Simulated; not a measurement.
# Bands of Ni₃Se₂

```yaml
crystal:
  lattice:
    - [3.00733, 1.73628, 2.42852]
    - [-3.00733, 1.73628, 2.42852]
    - [0.00000, -3.47256, 2.42852]
  atoms:
    - { symbol: Ni, position: [0.00000, 0.25000, 0.75000] }
    - { symbol: Ni, position: [0.75000, 0.00000, 0.25000] }
    - { symbol: Ni, position: [0.25000, 0.75000, 0.00000] }
    - { symbol: Se, position: [0.26000, 0.26000, 0.26000] }
    - { symbol: Se, position: [0.74000, 0.74000, 0.74000] }
```

Atoms are numbered in the order listed.

The conventional cell has a = 6.015 Å, b = 6.015 Å, c = 7.286 Å, α = 90.00°, β = 90.00°, γ = 120.00°. Ni (atom 1) has 4 Se at 2.36 to 2.42 Å and 4 Ni at 2.58 to 2.60 Å as nearest neighbours. Se (atom 4) is surrounded by 6 Ni at 2.36 to 2.42 Å.

The cell is COD entry 9009243, as deposited and not checked against the literature; nothing was relaxed.

These are results of DFT, PBE, all-electron LAPW, scalar-relativistic, not measurements.

The runs use a Γ-centred 7×7×7 k mesh, Fermi–Dirac smearing of 0.05 eV, basis error target 0.5 meV/atom, spin-polarised from start moments Ni1 1.5, Ni2 1.5, Ni3 1.5 μB (the moments died away, and the run ended non-magnetic).

Points in fractions of the reciprocal vectors of this cell: Γ (0, 0, 0), L (0.5, 0, 0), T (0.5, -0.5, 0.5), P0 (0.493, -0.507, 0.493), P2 (0.493, 0.493, 0.493), F (0.5, -0.5, 0). The path joins them by straight lines in the order Γ–L–T–P0–P2–Γ–F; legs that retrace an earlier one aren't tabulated. Energies are in eV from the Fermi level.

**Question.** Metal or insulator at this level of theory?

**Answer.** No gap opens: metallic or semimetallic.

**Question.** Tabulate bands 47 to 54, counted from the lowest band of the run, along the path.

**Answer.** 
```tsv
k (1/Å)	point	band 47	band 48	band 49	band 50	band 51	band 52	band 53	band 54
0.00	Γ	-1.10	-0.91	-0.91	-0.58	1.08	1.08	1.57	1.61
0.19		-1.10	-1.00	-0.92	-0.52	0.67	1.11	1.38	2.04
0.37		-1.14	-1.01	-0.98	-0.59	0.14	0.99	1.10	2.39
0.56		-1.19	-1.08	-0.91	-0.80	-0.07	0.72	0.82	2.94
0.74	L	-1.15	-1.08	-0.88	-0.84	-0.11	0.57	0.70	3.59
1.00		-1.20	-1.07	-0.94	-0.88	-0.32	0.65	0.77	4.28
1.26		-1.25	-1.17	-1.06	-0.88	-0.67	0.21	0.71	4.37
1.52		-1.22	-1.18	-1.08	-1.00	-0.64	-0.42	-0.03	5.77
1.79	T	-1.25	-1.25	-1.10	-0.73	-0.73	-0.56	-0.44	6.78
1.79		-1.25	-1.25	-1.10	-0.74	-0.73	-0.56	-0.44	6.78
1.80		-1.25	-1.25	-1.10	-0.75	-0.72	-0.56	-0.44	6.78
1.80		-1.25	-1.24	-1.10	-0.75	-0.72	-0.56	-0.44	6.78
1.80	P0	-1.25	-1.24	-1.10	-0.76	-0.71	-0.56	-0.44	6.77
2.18		-1.26	-1.18	-1.17	-0.86	-0.55	-0.26	0.16	4.91
2.55		-1.33	-1.22	-1.10	-0.49	-0.35	0.48	0.99	2.86
2.92		-1.26	-1.19	-1.16	-0.85	-0.53	-0.19	0.20	4.74
3.29	P2	-1.25	-1.24	-1.10	-0.76	-0.71	-0.56	-0.44	6.77
3.61		-1.27	-1.17	-1.14	-0.88	-0.45	-0.16	0.01	4.98
3.93		-1.27	-1.20	-1.12	-0.41	-0.37	0.48	0.69	4.58
4.24		-1.20	-0.99	-0.95	-0.50	0.80	0.90	0.95	2.31
4.56	Γ	-1.10	-0.91	-0.91	-0.58	1.08	1.08	1.57	1.61
4.82		-1.10	-1.10	-0.93	-0.44	0.44	0.89	1.36	2.25
5.08		-1.17	-1.16	-0.88	-0.64	-0.37	0.81	1.03	3.09
5.35		-1.22	-1.21	-0.97	-0.72	-0.62	0.62	1.02	2.97
5.61	F	-1.33	-1.23	-1.10	-0.49	-0.35	0.48	0.99	2.86
```

Time and hardware: the run behind this (5 atoms in its input) took 2.8 min of wall time on 2 threads (processor not recorded). The program was a development build.
